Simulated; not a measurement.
Crystal: MgO2.

```
CELL_PARAMETERS angstrom
1.60476 0.92651 3.49398
-1.60476 0.92651 3.49398
0.00000 -1.85302 3.49398
ATOMIC_POSITIONS crystal
Mg 0.00000 0.00000 0.00000
O 0.57121 0.57121 0.57121
O 0.42879 0.42879 0.42879
```

The cell comes from a database or a generator and needn't be the stable form of this composition.

Program: an electronic-structure code. Alike in all runs: task single point; level HSE06 form with a typed share of exact exchange; potentials or basis built-in PAW; no spin polarisation; cell as given; k mesh 5 × 5 × 5; cutoff (eV) 420; smearing fermi-dirac 0.05 eV; the mesh is coarse, so values aren't converged.

Order these runs on this cell by their pressure, lowest first.
A. share of exact exchange 0.25
B. share of exact exchange 0.5
C. share of exact exchange 0.4

B (-12.4 GPa), C (-10.2 GPa), A (-6.8 GPa).

Caveats: all runs use coarse meshes; the PAW data sets come from PBE, with cores solved anew for the run's functional, which leaves a small shift of forces and pressure; the thresholds are loose for stress.

Time and hardware: 3 timed runs behind this (inputs of 3 atoms) needed 6.2 to 6.5 s of wall time each, on 2 threads of Intel Xeon 6975P-C (Granite Rapids). The hosts were shared, and the program was a development build.
